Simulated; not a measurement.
**CaAl2Ge2 (P-3m1) under several functionals**

Plane-wave DFT with scalar-relativistic PAW potentials. The same structure was relaxed (cell and atoms, symmetry kept) in separate runs at each level. No spin polarisation.

Problem. How do the levels PBE, PBEsol, r2SCAN compare?

Solution.
| level | cutoff (eV) | k mesh | V (Å³/atom) | a (Å) | c (Å) | B0 (GPa) |
| --- | --- | --- | --- | --- | --- | --- |
| PBEsol | 420 | 12×12×6 | 21.139 | 4.165 | 7.037 | 61 |
| r2SCAN | 500 | 12×12×6 | 21.523 | 4.170 | 7.148 | 63 |
| PBE | 420 | 12×12×6 | 21.923 | 4.205 | 7.160 | – |

The usual order of volumes, PBEsol < PBE, holds here (21.139, 21.923 Å³/atom). As a rule PBEsol, built on the gradient expansion of slowly varying densities, lies between LDA and PBE; PBE's stronger gradient term for exchange weakens bonds. r2SCAN lies 1.8 % under PBE in volume. B0 goes from 60.5 to 63.1 GPa as the volume grows by 1.8 %; on one curve with B' = 4.1 the volume alone, B ∝ V^(−B'), would give 56.2 GPa, and the rest of the difference is the functional's own stiffness.

Timing: 17 of the runs behind this (inputs of 5 atoms) took 52 s to 3.5 min of wall time each (median 71 s), on one thread of various Arm Neoverse and Intel Xeon processors. The hosts were shared, and the program was a development build.
